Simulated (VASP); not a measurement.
# Li3As (P6_3/mmc) in VASP: notebook

One crystal, Li3As, is run at these levels: PBE+D3(BJ); tasks: single point, relaxation of cell and atoms.

Program: VASP 6.6.1. These are calculated values, not measurements. Logs are shortened: lines on timing, memory, paths and dates and some standing lists are left out, and cuts for length are marked.

**1. The crystal as given**

The structure is hexagonal, space group P6_3/mmc (No. 194). The conventional cell has a = 4.250 Å, b = 4.250 Å, c = 7.553 Å, α = 90.00°, β = 90.00°, γ = 120.00°. Li (site symmetry -6m2) is surrounded by 3 As at 2.45 Å and 6 Li at 2.75 Å. Li (site symmetry 3m) is surrounded by 7 Li at 2.49 to 2.77 Å and 4 As at 2.53 to 2.75 Å. As (site symmetry -6m2) is surrounded by 11 Li at 2.45 to 2.75 Å.

The cell comes from a database or a generator and needn't be the stable form of this composition.

**2. Single point, PBE+D3(BJ)**

Contents of INCAR:

```
PREC = Accurate ; ENCUT = 520
EDIFF = 1E-7 ; ISMEAR = 0
SIGMA = 0.02 ; LREAL = F
LASPH = T ; NELM = 80
ALGO = Fast ; ISIF = 2
LWAVE = F ; LCHARG = T
GGA = PE ; IVDW = 12
LELF = T ; LVHAR = T
NBANDS = 24
```

Contents of KPOINTS:

```
Automatic mesh
0
Gamma
  9 9 4
```

Contents of POSCAR:

```
Li3As
1.0
    4.2495890734      0.0000000028      0.0000000000
   -2.1247945392      3.6802520918      0.0000000000
    0.0000000000      0.0000000000      7.5529711725
Li As
6 2
Direct
    0.0000000000      0.0000000000      0.2500000000
    0.0000000000      0.0000000000      0.7500000000
    0.3333333333      0.6666666667      0.5851671803
    0.6666666667      0.3333333333      0.0851671803
    0.6666666667      0.3333333333      0.4148328197
    0.3333333333      0.6666666667      0.9148328197
    0.3333333333      0.6666666667      0.2500000000
    0.6666666667      0.3333333333      0.7500000000
```

Potentials or basis: VASP PAW PBE potentials, release 64 (Li_sv, As).

Run with:

```bash
> cat potpaw_PBE.64/Li_sv/POTCAR potpaw_PBE.64/As/POTCAR > POTCAR
> mpirun -np 1 vasp_std > vasp.out
```

OUTCAR:

```text
PREC = Accurate
   ENCUT = 520
   EDIFF = 1E-7
   ISMEAR = 0
   LREAL = F
   LASPH = T
   NELM = 80
   ISIF = 2
   GGA = PE
   IVDW = 12
 IVDW          = 12

 ion  position               nearest neighbor table
   1  0.000  0.000  0.250-   7 2.45   7 2.45   7 2.45
   2  0.000  0.000  0.750-   8 2.45   8 2.45   8 2.45
   3  0.333  0.667  0.585-   6 2.49   7 2.53   8 2.75   8 2.75   8 2.75
   4  0.667  0.333  0.085-   5 2.49   8 2.53   7 2.75   7 2.75   7 2.75
   5  0.667  0.333  0.415-   4 2.49   8 2.53   7 2.75   7 2.75   7 2.75
   6  0.333  0.667  0.915-   3 2.49   7 2.53   8 2.75   8 2.75   8 2.75
   7  0.333  0.667  0.250-   1 2.45   1 2.45   1 2.45   6 2.53   3 2.53   4 2.75   5 2.75   4 2.75
                             5 2.75   4 2.75   5 2.75
   8  0.667  0.333  0.750-   2 2.45   2 2.45   2 2.45   5 2.53   4 2.53   6 2.75   3 2.75   6 2.75
                             3 2.75   6 2.75   3 2.75

  LATTYP: Found a hexagonal cell.
 ALAT       =     4.2495890734
 C/A-ratio  =     1.7773415363

  Lattice vectors:

 A1 = (   4.2495890734,   0.0000000028,   0.0000000000)
 A2 = (  -2.1247945392,   3.6802520918,   0.0000000000)
 A3 = (   0.0000000000,   0.0000000000,   7.5529711725)

Analysis of symmetry for initial positions (statically):
=====================================================================
 Subroutine PRICEL returns:
 Original cell was already a primitive cell.

 Routine SETGRP: Setting up the symmetry group for a
 hexagonal supercell.

 Subroutine GETGRP returns: Found 24 space group operations
 (whereof 12 operations were pure point group operations)
 out of a pool of 24 trial point group operations.

The static configuration has the point symmetry D_3d.
 The point group associated with its full space group is D_6h.

Analysis of symmetry for dynamics (positions and initial velocities):
=====================================================================
 Subroutine PRICEL returns:
 Original cell was already a primitive cell.

 Routine SETGRP: Setting up the symmetry group for a
 hexagonal supercell.

 Subroutine GETGRP returns: Found 24 space group operations
 (whereof 12 operations were pure point group operations)
 out of a pool of 24 trial point group operations.

The dynamic configuration has the point symmetry D_3d.
 The point group associated with its full space group is D_6h.

 Subroutine INISYM returns: Found 24 space group operations
 (whereof 12 operations are pure point group operations),
 and found     1 'primitive' translations

[... 116 lines left out ...]
   PSTRESS=    0.0 pullay stress
   NELECT =      28.0000    total number of electrons
   NUPDOWN=      -1.0000    fix difference up-down
   EMIN   =  10.00;   EMAX   =-10.00  energy-range for DOS
   EFERMI =   0.00;   METHOD = LEGACY
   ISMEAR =     0;   SIGMA  =   0.02  broadening in eV -4-tet -1-fermi 0-gaus
   EFERMI_NEDOS =   21; number of points for ismear=-14 and -15
   IALGO  =     68    algorithm
   IMIX   =      4    mixing-type and parameters
     AMIX     =   0.40;   BMIX     =  1.00
     AMIX_MAG =   1.60;   BMIX_MAG =  1.00
  volume/ion in A,a.u.               =      14.77        99.64
  Fermi-wavevector in a.u.,A,eV,Ry     =   1.013165  1.914604 13.966418  1.026503
  Thomas-Fermi vector in A             =   2.146317
   LORBIT       =      0    0 simple, 1 ext, 2 COOP (PROOUT), +10 PAW based schemes
   GGA     = PE    functional components
   LHFCALC =     F    Hartree Fock is set to
   AEXX    =    0.0000 exact exchange contribution
   IVDW    =    12    specifies the selected vdW correction
   LEPSILON=     F    determine dielectric tensor
   LRPA    =     F    only Hartree local field effects (RPA)
 non-spin polarized calculation
 RMM-DIIS sequential band-by-band and
 Gauss-broadening in eV      SIGMA  =   0.02
  energy-cutoff  :      520.00
  volume of cell :      118.13
 maximum number of plane-waves:      3222
 NGX is ok and might be reduce to    32
   NGX = 15   NGY = 15   NGZ = 29

 number of electron      28.0000018 magnetization

 Free energy of the ion-electron system (eV)
  ---------------------------------------------------
  ext. energy  EPLUGINS =         0.00000000
  ---------------------------------------------------
  free energy    TOTEN  =       -26.44998556 eV

  energy without entropy =      -26.44998556  energy(sigma->0) =      -26.44998556

 E-fermi :   2.9057     XC(G=0):  -8.7509

 val. band max:        2.6582554583   @ k =   0.0000   0.0000   0.0000
 cond. band min:       3.1633110981   @ k =   0.3333   0.3333   0.0000
 fundamental gap:      0.5050556398
 Fermi energy:         2.9057130674

 k-point     1 :       0.0000    0.0000    0.0000
  band No.  band energies     occupation
      1     -43.0134      2.00000
      2     -42.9851      2.00000
      3     -42.9850      2.00000
      4     -42.9573      2.00000
      5     -42.7283      2.00000
      6     -42.7281      2.00000
[... 637 lines left out ...]
     23      10.0236      0.00000
     24      10.3586      0.00000

 [... further k-points ...]

------------------------ aborting loop because EDIFF is reached ----------------------------------------

 Edisp (eV)   -2.41214

 E8    (eV) :    -1.0062

  FORCE on cell =-STRESS in cart. coord.  units (eV):
  Direction    XX          YY          ZZ          XY          YZ          ZX
  --------------------------------------------------------------------------------------
  -------------------------------------------------------------------------------------
  Total       0.01649     0.01649     0.00381    -0.00000     0.00000     0.00000
  in kB       0.22364     0.22364     0.05163    -0.00000     0.00000     0.00000
  external pressure =        0.17 kB  Pullay stress =        0.00 kB

 VOLUME and BASIS-vectors are now :
 -----------------------------------------------------------------------------
  energy-cutoff  :      520.00
  volume of cell :      118.13
      direct lattice vectors                 reciprocal lattice vectors
     4.249589073  0.000000003  0.000000000     0.235316870  0.135860258  0.000000000
    -2.124794539  3.680252092  0.000000000    -0.000000000  0.271720517  0.000000000
     0.000000000  0.000000000  7.552971173     0.000000000  0.000000000  0.132398228

 POSITION                                       TOTAL-FORCE (eV/Angst)
 -----------------------------------------------------------------------------------
      0.00000      0.00000      1.88824         0.000000     -0.000000      0.000000
      0.00000      0.00000      5.66473         0.000000      0.000000      0.000000
     -0.00000      2.45350      4.41975        -0.000000     -0.000000      0.001351
      2.12479      1.22675      0.64327         0.000000      0.000000      0.001351
      2.12479      1.22675      3.13322         0.000000      0.000000     -0.001351
     -0.00000      2.45350      6.90971        -0.000000      0.000000     -0.001351
     -0.00000      2.45350      1.88824        -0.000000      0.000000      0.000000
      2.12479      1.22675      5.66473         0.000000      0.000000      0.000000
 -----------------------------------------------------------------------------------
    total drift:                                0.000000     -0.000000      0.000000

  FREE ENERGIE OF THE ION-ELECTRON SYSTEM (eV)
  ---------------------------------------------------
  free  energy   TOTEN  =       -28.8621257738 eV

  energy  without entropy=      -28.8621257738  energy(sigma->0) =      -28.86212577
```

stdout:

```text
POSCAR found type information on POSCAR LiAs
 POSCAR found :  2 types and       8 ions
 scaLAPACK will be used
 LDA part: xc-table for (Slater+PW92), standard interpolation
[... 18 lines left out ...]
 num prob  num prob  num prob  num prob  num prob  num prob  num prob RMM:  30    -0.264499853600E+02   -0.13332E-06   -0.13976E-06  1757   0.363E-03    0.108E-03
 num prob  num prob  num prob  num prob  num prob  num prob  num prob  num prob  num prob  num prob  num prob RMM:  31    -0.264499854703E+02   -0.11034E-06   -0.11137E-06  1630   0.344E-03    0.106E-03
WARNING in EDDRMM: call to ZHEGV failed, returncode =   8  4     22
 num prob  num prob  num prob  num prob  num prob  num prob  num prob  num prob  num prob RMM:  32    -0.264499855642E+02   -0.93858E-07   -0.89595E-07  1646   0.328E-03
```

Run time: 2.8 min. Hardware: 1 thread of Intel Xeon 6975P-C (Granite Rapids), shared host; peak memory 0.27 GiB.

What came out:

```yaml
Free_energy: -28.8621 eV
Band_gap_on_the_k_mesh: 0.50 eV, indirect (least direct gap 2.10 eV)
Dispersion_energy_per_atom: -0.302 eV
```

Caveat: the cutoff is under 1.25 times the usual one of these potentials, so pressure, stress and relaxed cells hold a basis-set (Pulay) error; an odd mesh through Γ misses points on the zone boundary, where band edges often lie. As with any semilocal functional, this PBE gap is likely too small.

**3. Relaxation of cell and atoms, PBE+D3(BJ)**

This run uses another cell than the first one, of 15.80 Å³/atom, 1.070 times its volume.

Contents of INCAR:

```
SYSTEM = Li3As
  PREC = Accurate
  ENCUT = 600
  EDIFF = 1E-6
  ISMEAR = 0
  SIGMA = 0.02
  LREAL = .False.
  LASPH = .True.
  NELM = 60
  ALGO = Normal
  ISIF = 3
  LWAVE = .False.
  LCHARG = .False.
  GGA = PE
  IVDW = 12
  IBRION = 2
  NSW = 100
  EDIFFG = -0.01
```

Contents of KPOINTS:

```
regular mesh
0
Gamma
  9 9 4
  0 0 0
```

Contents of POSCAR:

```
Li3As
1.0
    4.3414716700      0.0000000000      0.0000000000
   -2.1707358400      3.7598245100      0.0000000000
    0.0000000000      0.0000000000      7.7456088100
Li As
6 2
Direct
    0.0000000000      0.0000000000      0.2500000000
    0.0000000000      0.0000000000      0.7500000000
    0.3333333400      0.6666666900      0.5852149700
    0.6666666900      0.3333333400      0.0852150000
    0.6666666900      0.3333333400      0.4147850000
    0.3333333400      0.6666666900      0.9147850300
    0.3333333400      0.6666666900      0.2500000000
    0.6666666900      0.3333333400      0.7500000000
```

Potentials or basis: VASP PAW PBE potentials, release 64 (Li_sv, As).

Run with:

```bash
> cat potpaw_PBE.64/Li_sv/POTCAR potpaw_PBE.64/As/POTCAR > POTCAR
> mpirun -np 1 vasp_std > vasp.out
```

Wall time 4.9 min (1 thread of Intel Xeon 6975P-C (Granite Rapids), shared host); peak memory 0.33 GiB.

The run converged. Its results:

| Property | Result |
| --- | --- |
| Free energy | -28.8710 eV |
| Relaxed volume | 14.74 Å³/atom |
| Relaxed cell | a = 4.245 Å, b = 4.245 Å, c = 7.553 Å, α = 90.00°, β = 90.00°, γ = 120.00° |
| Space group after relaxing (to 0.05 Å) | P6_3/mmc (No. 194) |
| Energy gained by relaxing | 8.8 meV/atom |
| Ionic steps | 5 |
| Pressure after relaxing | 0.0 GPa |
| Largest force after relaxing | 0.008 eV/Å |
| Band gap on the k mesh | 0.50 eV, indirect (least direct gap 2.10 eV) |
| Dispersion energy per atom | -0.302 eV |

Forces on the atoms (eV/Å):
```
Li   0.000  0.000  0.000
Li   0.000  0.000  0.000
Li   0.000  0.000  0.008
Li   0.000  0.000  0.008
Li   0.000  0.000 -0.008
Li   0.000  0.000 -0.008
As   0.000  0.000  0.000
As   0.000  0.000  0.000
```

Stress tensor (GPa, compression positive):
```
 0.05  0.00  0.00
 0.00  0.05  0.00
 0.00  0.00 -0.10
```

Step by step:
```tsv
step	energy change (eV)	largest force (eV/Å)	pressure (GPa)	volume (Å³)
1	0.0000	0.0233	-2.48	126.43
2	-0.0528	0.0054	-1.29	122.00
3	-0.0697	0.0118	-0.10	118.23
4	-0.0698	0.0133	0.01	117.92
5	-0.0701	0.0084	0.00	117.89
```

Final structure:
```
Li As
1.0
     4.24529    0.00000    0.00000
    -2.12265    3.67653    0.00000
     0.00000    0.00000    7.55349
Li As
6 2
Direct
  0.00000 0.00000 0.25000
  0.00000 0.00000 0.75000
  0.33333 0.66667 0.58503
  0.66667 0.33333 0.08503
  0.66667 0.33333 0.41497
  0.33333 0.66667 0.91497
  0.33333 0.66667 0.25000
  0.66667 0.33333 0.75000
```

Levels at points of the mesh, in eV from the valence-band top:
```csv
k point,band 10,band 11,band 12,band 13,band 14,band 15,band 16,band 17,band 18,band 19
"(0.00, 0.00, 0.00)",-0.60,-0.48,-0.48,0.00,0.00,2.13,3.72,3.81,3.81,4.09
"(0.00, 0.00, 0.50)",-2.49,-0.24,-0.24,-0.24,-0.24,3.55,3.55,3.73,3.73,3.73
```

Caveat: the cutoff is under 1.25 times the usual one of these potentials, so pressure, stress and relaxed cells hold a basis-set (Pulay) error; an odd mesh through Γ misses points on the zone boundary, where band edges often lie.

**4. Single point, PBE+D3(BJ)**

Contents of INCAR:

```
PREC = Accurate
ENCUT = 520
EDIFF = 1E-7
ISMEAR = 0
SIGMA = 0.02
LREAL = F
LASPH = T
NELM = 60
ALGO = Fast
ISIF = 2
LWAVE = F
LCHARG = F
GGA = PE
IVDW = 12
NBANDS = 24
```

Contents of KPOINTS:

```
regular mesh
0
Gamma
  9 9 6
```

Contents of POSCAR:

```
Li3As
1.0
    4.2495890734      0.0000000028      0.0000000000
   -2.1247945392      3.6802520918      0.0000000000
    0.0000000000      0.0000000000      7.5529711725
Li As
6 2
Direct
    0.0000000000      0.0000000000      0.2500000000
    0.0000000000      0.0000000000      0.7500000000
    0.3333333333      0.6666666667      0.5851671803
    0.6666666667      0.3333333333      0.0851671803
    0.6666666667      0.3333333333      0.4148328197
    0.3333333333      0.6666666667      0.9148328197
    0.3333333333      0.6666666667      0.2500000000
    0.6666666667      0.3333333333      0.7500000000
```

Run with:

```bash
> cat potpaw_PBE.64/Li_sv/POTCAR potpaw_PBE.64/As/POTCAR > POTCAR
> mpirun -np 1 vasp_std > vasp.out
```

Run time: 4.5 min. Hardware: 1 thread of Intel Xeon 6975P-C (Granite Rapids), shared host; peak memory 0.29 GiB.

The run converged. Its results:

```
Free energy                : -28.8623 eV
Band gap on the k mesh     : 0.51 eV, indirect (least direct gap 2.10 eV)
Dispersion energy per atom : -0.302 eV
```

Levels at points of the mesh, in eV from the valence-band top:
```csv
k point,band 11,band 12,band 13,band 14,band 15,band 16,band 17,band 18
"(0.00, 0.00, 0.00)",-0.48,-0.48,0.00,0.00,2.13,3.72,3.81,3.81
"(0.00, 0.00, 0.50)",-0.24,-0.24,-0.24,-0.24,3.54,3.54,3.72,3.72
```

Caveat: the cutoff is under 1.25 times the usual one of these potentials, so pressure, stress and relaxed cells hold a basis-set (Pulay) error; an odd mesh through Γ misses points on the zone boundary, where band edges often lie.

**5. The runs side by side**

```tsv
task	cell	k mesh	cutoff (eV)	gap on the mesh (eV)
single point	P6_3/mmc, 14.77 Å³/atom	9 × 9 × 4	520	0.50
relaxation of cell and atoms	relaxed	9 × 9 × 4	600	0.50
single point	P6_3/mmc, 14.77 Å³/atom	9 × 9 × 6	520	0.51
```

Alike in all rows: level PBE+D3(BJ); potentials or basis VASP PAW PBE potentials, release 64 (Li_sv, As); no spin polarisation; smearing gaussian 0.02 eV.

Caveats: the cutoff is under 1.25 times the usual one of these potentials, so pressure, stress and relaxed cells hold a basis-set (Pulay) error; an odd mesh through Γ misses points on the zone boundary, where band edges often lie.

Absolute energies hang on the potentials; compare differences alone.
